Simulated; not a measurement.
**Calculated Zr-91 nuclear quadrupole resonance for ZrO2**

Cell: a Materials Project structure (computed, not necessarily an observed phase).

Space group P2_1/c (No. 14); a = 5.1540, b = 5.2281, c = 5.3297 Å, β = 99.44°.

| site | Wyckoff | site symmetry | x | y | z |
| --- | --- | --- | --- | --- | --- |
| Zr | 4e | 1 | 0.7237 | 0.9579 | 0.7904 |
| O5 | 4e | 1 | 0.0692 | 0.1663 | 0.8438 |
| O7 | 4e | 1 | 0.5507 | 0.2574 | 0.0214 |

One atom of each set is listed.

The numbers come from a DFT calculation (PBE, plane waves and PAW, scalar-relativistic, 420 eV cutoff, Γ-centred 5×5×5 k-points, Fermi–Dirac smearing 0.02 eV).

Zr-91: I = 5/2, Q = -176.0 mb (year-2017 value). Static lattice, zero field.

Problem. At which frequencies do the Zr-91 NQR lines lie?

Solution. For I = 5/2 and η = 0 the lines are 3|C_Q|/20 and twice that; η pulls their ratio below 2.

```tsv
site	atoms	V_zz (10²¹ V/m²)	C_Q (MHz)	η	line frequencies (MHz)
Zr	4	5.51	-23.4	0.07	3.54, 7.02
```

Without spin–orbit coupling (the program notes it for Zr) the gradients can shift by some per cent, and by up to a factor of two, as the program warns.

The run behind this (12 atoms in its input) took 27 s on one thread of Arm Neoverse V1. Launch command: `dft run input.yaml --threads 1 --pin off --max-ram 3072MiB --backend cpu --events-out ev --progress --plain --runs-dir out`. The host was shared, so the time is rough. The program was a development build.
